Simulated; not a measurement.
# ScS: enthalpy against pressure

ScS, Fm-3m, a = 5.147 Å. The structure is a COD entry; whether it is the stable form wasn't checked. The program: PBEsol, PAW, 420 eV, Γ-centred 14×14×14 mesh on 2 atoms, Gaussian smearing 0.10 eV; no spin polarisation. Cell and atoms are relaxed at each pressure, and no other structure is tried, so the rows at high pressure may lie past a change of phase. y is the enthalpy over the state at zero pressure; there V0 = 17.046 Å³/atom. The pressures are the targets, met within 0.06 GPa.

```
P (GPa) y (eV/atom)
   -1.0      -0.1069
    0.0       0.0000
    1.0       0.1059
    4.0       0.4182
   12.0            ?
   25.0       2.4353
   50.0       4.5796
   90.0       7.6641
```

**Question.** Fit y = c1 P + c2 P² + c3 P³ to the other rows, say what c1 and c2 mean, and predict the missing value.

**Answer.** Least squares on the rows shown. y = 0.10485 P − 0.00032383 P² + 1.1666×10⁻⁶ P³. Since dH/dP = V, c1 is V0: 0.10485 eV/GPa × 160.2 = 16.797 Å³ against 17.046; c2 = −V0/(2B0) gives B0 = 162 GPa, where a Birch–Murnaghan fit to the volumes of the same runs (not shown) gives 110 GPa: a cubic over this range folds the higher terms into c2. At P = 12.0 the fit asked for gives 1.2136 eV/atom. The run gave 1.2175 eV/atom, so the fit is 0.0039 eV/atom too low, within twice the rms miss on the fitted rows (0.0020 eV/atom).

Spin polarisation was left out, and a magnetic state may lie lower. The mesh isn't the same in all rows (14×14×14, 16×16×16).

Timing: 8 of the runs behind this (inputs of 2 atoms) took 8.9 to 22 s of wall time each (median 13 s), on one thread of Intel Xeon Platinum 8259CL (Skylake/Cascade Lake), where recorded. For example: PBEsol cell relaxation, 15 s. Launch command of the longest: `dft run input.yaml --threads 1 --pin off --max-ram 1331MiB --backend cpu --events-out ev --progress --plain --runs-dir out`. Some hosts were shared with other jobs. The program was a development build.
